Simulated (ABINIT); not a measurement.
A calculation with ABINIT 10.8.3 (patched build) of YHSe (ASE script, Cartesian positions):

The input run.py:

```python
import json, os
import numpy as np
from ase.units import GPa
from ase.calculators.abinit import Abinit, AbinitProfile
from ase.io import read

atoms = read('YHSe.xyz')

profile = AbinitProfile(command='abinit', pp_paths=[os.path.abspath('pseudos')])
params = dict(
    pps='pawxml', xc='PBE',
    ecut=680.2847,
    pawecutdg=1278.9352,
    kptopt=1,
    ngkpt=[8, 8, 7],
    nshiftk=1,
    shiftk=[0.0, 0.0, 0.0],
    ixc=11,
    nband=13,
    occopt=3,
    tsmear=0.05,
    nstep=100,
    tolvrs=1e-09,
    prtwf=0,
    prtden=0,
)

atoms.calc = Abinit(profile=profile, directory='run', **params)
energy = atoms.get_potential_energy()
forces = atoms.get_forces()
stress = atoms.get_stress()
print(f'energy {energy:.6f} eV')
print('forces (eV/A)')
print(np.round(forces, 5))
print('stress (GPa, Voigt, tension positive)', np.round(stress / GPa, 4))
json.dump(dict(energy=energy, forces=forces.tolist(), stress=stress.tolist(), cell=atoms.cell.tolist(), frac=atoms.get_scaled_positions(wrap=False).tolist()), open('results.json', 'w'))
```

File YHSe.xyz:

```xyz
3
Lattice="3.8409313358 0.0000000000 0.0000000000 -1.9204656679 3.3263441110 0.0000000000 0.0000000000 0.0000000000 3.9155495600" Properties=species:S:1:pos:R:3 pbc="T T T"
Y      0.0000000000      0.0000000000      0.0000000000
Se     1.9204656681      1.1087813702      1.9577747800
H     -0.0000000002      2.2175627408      0.0000000000
```

Potentials or basis: JTH PAW PBE v2.0.

The run is started by

```bash
$ python run.py
```

The cell comes from a database or a generator and needn't be the stable form of this composition.

Problem. Write the same calculation in another form: native input, structure from a POSCAR.

Solution. As run:

The input run.abi:

```
pp_dirpath "./"
pseudos "Y.GGA_PBE-JTH.xml, Se.GGA_PBE-JTH.xml, H.GGA_PBE-JTH.xml"

structure "poscar:POSCAR"
natom 3

ecut 680.284656 eV
pawecutdg 47.0

kptopt 1
ngkpt 8 8 7
nshiftk 1
shiftk 0.0 0.0 0.0

ixc 11

nband 13
occopt 3
tsmear 0.00183747

nstep 100
tolvrs 1.0e-9

iomode 3
prtwf 0
prtden 0
prteig 0
prtebands 0
enunit 2
```

Contents of POSCAR:

```
YHSe
1.0
    3.8409313358      0.0000000000      0.0000000000
   -1.9204656679      3.3263441110      0.0000000000
    0.0000000000      0.0000000000      3.9155495600
Y Se H
1 1 1
Direct
    0.0000000000      0.0000000000      0.0000000000  Y
    0.6666666667      0.3333333333      0.5000000000  Se
    0.3333333333      0.6666666667      0.0000000000  H
```

Potentials or basis: JTH PAW PBE v2.0.

Run with:

```sh
$ abinit run.abi > log 2>&1
```

Both were run:

|  | ASE script, Cartesian positions | native input, structure from a POSCAR |
| --- | --- | --- |
| Pressure | 0.2 GPa | 0.2 GPa |
| Band gap on the k mesh | 1.59 eV, indirect (least direct gap 1.99 eV) | 1.59 eV, indirect (least direct gap 1.99 eV) |
| Valence electrons inside the program's atomic spheres | Y 8.04; Se 4.03; H 0.46 | Y 8.04; Se 4.03; H 0.46 |

Keys that steer only the numerical path or the files written may differ.

Caveat: an odd mesh through Γ misses points on the zone boundary, where band edges often lie.

Timing: two timed runs behind this (PBE single point; inputs of 3 atoms) took 29 s of wall time each, on one thread of Arm Neoverse V2. The hosts were shared, so the times are rough.
